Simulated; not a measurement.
**SnO: the effect of functional**

The system is SnO.

```
CELL_PARAMETERS angstrom
3.35500 0.00000 0.00000
0.00000 5.67410 0.00000
0.00000 0.00000 4.22197
ATOMIC_POSITIONS crystal
Sn 0.50000 0.76809 0.01314
Sn 0.00000 0.23191 0.51314
O 0.50000 0.10875 0.23686
O 0.00000 0.89125 0.73686
```

The cell comes from a database or a generator and needn't be the stable form of this composition.

Alike in all runs:

```yaml
Program: an electronic-structure code
Task: band structure
Potentials_or_basis: all-electron LAPW, scalar-relativistic
Cutoff: 344 eV (chosen from the basis error)
Basis_error_allowed: 0.002 eV/atom
k_mesh: 8 × 5 × 6
Occupations: fermi-dirac, width 0.05 eV
Spin: no spin polarisation
```

```tsv
functional	gap on the mesh (eV)	pressure (GPa)	largest force (eV/Å)
PBEsol	?	?	?
LDA	1.47	-5.4	0.74
r2SCAN	1.81	-3.0	0.64
```

Q: What does the run with functional PBEsol give?

A: gap on the mesh 1.44 eV; pressure -3.1 GPa; largest force 0.43 eV/Å.

Caveats: spin-orbit coupling is left out, which moves the levels of the heavy elements; the mesh misses the band edges, which the band path finds closer together.

Wall-clock times with 4 atoms in the input: LDA band structure, 40 s; PBEsol band structure, 41 s; r2SCAN band structure, 43 s. They ran on 2 threads of Intel Xeon 6975P-C (Granite Rapids). Each time covers all that its run computed. The hosts were shared, and the program was a development build.
